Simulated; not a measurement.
TiOs:

```
Os Ti
1.0
     3.08000    0.00000    0.00000
     0.00000    3.08000    0.00000
     0.00000    0.00000    3.08000
Os Ti
1 1
Direct
  0.00000 0.00000 0.00000
  0.50000 0.50000 0.50000
```

```yaml
Program: an electronic-structure code
Task: single point
Functional: PBEsol
Potentials_or_basis: all-electron LAPW, scalar-relativistic
Cutoff: 275 eV (chosen from the basis error)
Basis_error_allowed: 0.001 eV/atom
k_mesh: 9 × 9 × 9
Occupations: fermi-dirac, width 0.05 eV
Spin: no spin polarisation
```

On this cell: pressure -4.5 GPa; largest force zero by symmetry; band gap on the k mesh none (metal or under the smearing width).

The same run follows on a disturbed copy (atoms moved at random, drawn with an rms of 0.05 Å):

```
CELL_PARAMETERS angstrom
3.08000 0.00000 0.00000
0.00000 3.08000 0.00000
0.00000 0.00000 3.08000
ATOMIC_POSITIONS crystal
Os 0.01376 0.01004 0.00336
Ti 0.47729 0.51342 0.48731
```

Q: What does the disturbed cell give?

A: The energy (extrapolated to zero smearing) moves by +26.0 meV/atom; pressure -3.1 GPa; largest force 0.851 eV/Å; band gap on the k mesh none (metal or under the smearing width).

Forces on the atoms (eV/Å):
```
Os  -0.774  0.073 -0.346
Ti   0.774 -0.073  0.346
```

Stress tensor (GPa, compression positive):
```
-3.46 -0.10  0.47
-0.10 -2.81 -0.05
 0.47 -0.05 -2.94
```

The runs don't all hold the same shells in valence.

Run times: of two timed runs behind this (PBEsol single point; inputs of 2 atoms), the shorter took 11 s of wall time and the longer 3.2 min, on one thread of AMD EPYC 7R13 (Zen 3). Launch command: `dft run input.yaml --threads 1 --pin off --max-ram 3072MiB --backend cpu --events-out ev --progress --plain --runs-dir out`. The hosts were shared with other jobs. The program was a development build.
